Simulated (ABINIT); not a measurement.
Write the native input for ABINIT 10.8.3 (patched build) that does the following.

| Quantity | Value |
| --- | --- |
| Task | relaxation of cell and atoms |
| Functional | LDA |
| Potentials or basis | JTH PAW LDA v2.0 |
| Cutoff | 816 eV |
| k mesh | 5 × 5 × 5 |
| Occupations | fermi-dirac, width 0.05 eV |
| Spin | no spin polarisation |
| Cell freedom (optcell) | 2 |
| Cutoff smearing ecutsm (Ha) | 0.5 |
| Optimiser (ionmov) | 2 |
| Force stop (Ha/bohr) | 0.0005 |
| Fine-grid cutoff | 1414.99 eV |

BiTe3:

```
Bi Te
1.0
     2.15840    1.24615    8.29153
    -2.15840    1.24615    8.29153
     0.00000   -2.49230    8.29153
Bi Te
1 3
Cartesian
  0.0000 0.0000 15.1097
  0.0000 0.0000 4.8461
  0.0000 0.0000 0.5652
  0.0000 0.0000 19.3157
```

The cell comes from a database or a generator and needn't be the stable form of this composition.

These files were run (other wordings do the same):

run.abi

```
# Pseudopotentials
pp_dirpath "./"
pseudos "Bi.LDA_PW-JTH.xml, Te.LDA_PW-JTH.xml"

# Structure
acell 3*1.0
rprim
     4.0787833356     2.3548866567    15.6687178774
    -4.0787833356     2.3548866567    15.6687178774
     0.0000000000    -4.7097733135    15.6687178774
ntypat 2
znucl 83 52
natom 4
typat 1 2 2 2
xcart
     0.0000000000     0.0000000000    15.1096937062
     0.0000000000     0.0000000000     4.8460667032
     0.0000000000     0.0000000000     0.5652252012
     0.0000000000     0.0000000000    19.3156875810 Angstrom
chkprim 0
chksymtnons 0
tolsym 1.0e-6

# Plane-wave basis
ecut 30.0
pawecutdg 52.0

# k points
kptopt 1
ngkpt 5 5 5
nshiftk 1
shiftk 0.0 0.0 0.0

# Exchange and correlation
ixc 7

# Bands and occupations
nband 21
occopt 3
tsmear 0.00183747

# SCF cycle
nstep 100
tolvrs 1.0e-9

# Output
iomode 3
prtwf 0
prtden 0
prteig 0
prtebands 0

# Relaxation
ionmov 2
ntime 60
tolmxf 0.0005
optcell 2
dilatmx 1.08
ecutsm 0.5
```

Potentials or basis: JTH PAW LDA v2.0.

Run with:

```bash
$ mpirun --bind-to none -np 4 abinit run.abi > log 2>&1
```

It gave:

```
Relaxed volume                                        : 30.97 Å³/atom
Relaxed cell                                          : a = 8.455 Å, b = 8.455 Å, c = 8.455 Å, α = 28.78°, β = 28.78°, γ = 28.78°
Space group after relaxing (to 0.05 Å)                : R3m (No. 160)
Energy gained by relaxing                             : 30.3 meV/atom
Ionic steps                                           : 8
Pressure after relaxing                               : 0.0 GPa
Largest force after relaxing                          : 0.025 eV/Å
Band gap on the k mesh                                : none (metal or under the smearing width)
Valence electrons inside the program's atomic spheres : Bi 12.16; Te 3.09, 3.06
```

Caveat: spin-orbit coupling is left out, which moves the levels of the heavy elements.

Wall time 18 min on 4 MPI ranks on Intel(R) Xeon(R) Platinum 8488C (Sapphire Rapids) (shared host), peak memory 2.4 GiB a rank.
